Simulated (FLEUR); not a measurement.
Cu3N under changes of volume

One of the cells (13.794 Å³/atom); the others are scaled copies at fixed shape and fractional positions:

```
Cu N
1.0
     3.80700    0.00000    0.00000
     0.00000    3.80700    0.00000
     0.00000    0.00000    3.80700
Cu N
3 1
Cartesian
  0.0000 0.0000 1.9035
  0.0000 1.9035 0.0000
  1.9035 0.0000 0.0000
  0.0000 0.0000 0.0000
```

```yaml
Program: FLEUR MaX-R8.1 (later development tree)
Functional: PBEsol
Potentials_or_basis: all-electron
Basis: FLAPW
Kmax: 5.36 1/bohr
k_mesh: 7 × 7 × 7
Occupations: fermi-dirac, width 0.05 eV
Spin: no spin polarisation
```

| volume (Å³/atom) | energy over the lowest point (meV/atom) | gap on the mesh (eV) |
| --- | --- | --- |
| 12.966 | ? | ? |
| 13.242 | 0.00 | 0.88 |
| 13.794 | 5.94 | 0.94 |
| 14.346 | 27.62 | 1.00 |
| 14.622 | 43.52 | 1.03 |

What does the run at 12.966 Å³/atom give?

Energy over the lowest point 4.27 meV/atom; gap on the mesh 0.84 eV.

Worked out: A Birch-Murnaghan fit of order 2 (a polynomial in V^(-2/3)) to the other rows has its minimum at 13.33 Å³/atom with B0 = V·E''(V) = 131 GPa. It gives 4.08 meV/atom at 12.966 Å³/atom, against the run's 4.27. A straight line through the other rows of the gap, of slope 1.51 eV per unit of ln V, extrapolates to 0.85 eV, against the run's 0.84.

Energies are extrapolated to zero smearing.

Caveats: an odd mesh through Γ misses points on the zone boundary, where band edges often lie.

Timing: 5 timed runs behind this (PBEsol equation of state; inputs of 4 atoms) needed 2.7 to 3.3 min of wall time each (median 3 min), on one thread of Arm Neoverse V1. Launch command: `inpgen -f crystal.txt -profile fastHighL; fleur_MPI`. The hosts were shared, so the times are rough.
